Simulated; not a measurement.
# A short bond in BiSb

```
CELL_PARAMETERS angstrom
2.22630 1.28535 3.97515
-2.22630 1.28535 3.97515
0.00000 -2.57070 3.97515
ATOMIC_POSITIONS crystal
Sb 0.76803 0.76803 0.76803
Bi 0.23197 0.23197 0.23197
```

The cell is Materials Project entry mp-1227290, used as a structure alone.

Its shortest bond, of 3.006 Å between atom 1 (Sb) and the nearest image of atom 2 (Bi), is scaled by moving both atoms along it, with the cell held. The force apart is half the difference of the two atoms' forces along the bond; it holds the pull and push of their other neighbours too.

Computed with an electronic-structure code; functional PBEsol, scalar-relativistic. Settings: a Γ-centred 8×8×8 k mesh, Fermi–Dirac smearing of 0.05 eV, no spin polarisation. Methods: LAPW: all electrons, basis error target 1 meV/atom; PAW: frozen-core files, cutoff 420 eV.

Energies are extrapolated to zero smearing and count from the unscaled cell; pressure is positive in compression; gaps take the mesh and a band path. No temperature or zero-point motion is included.

Spin–orbit coupling is left out, which matters for the heavy atoms. The PAW files were made under PBE.

```csv
bond (Å),force apart (eV/Å),P LAPW (GPa),ΔE LAPW (eV/atom),P PAW − LAPW (GPa),ΔE PAW − LAPW (meV/atom),force PAW − LAPW (eV/Å)
3.006,0.03,-1.55,0.000,-0.02,0.0,0.000
2.465,?,8.15,0.543,-0.01,-0.1,0.002
2.284,10.57,17.01,1.246,0.02,0.4,0.013
2.104,19.81,32.0,2.573,0.09,2.9,0.052
```

Q: What belongs in the row "2.465", column "force apart (eV/Å)"?

A: 5.49.

Q: How do the Löwdin populations by LAPW change from the unscaled cell to the last row, on the two atoms of the bond?

A: Sb1 5s 1.80 → 1.65, Sb1 5p 3.29 → 3.38, Bi2 6s 1.89 → 1.73, Bi2 6p 2.98 → 3.22 electrons an atom. These are projections on the shells that the free atoms fill; 0.05 e a cell lies outside them at the start and 0.11 e at the end.

Time and hardware: 8 timed runs behind this (inputs of 2 atoms) took 11 s to 9.9 min of wall time each (median 37 s), on one thread of Arm Neoverse V2. Launch command: `dft run input.yaml --threads 1 --pin off --max-ram 2048MiB --backend cpu --events-out ev --progress --plain --runs-dir out`. The hosts were shared, so the times are rough. The program was a development build.
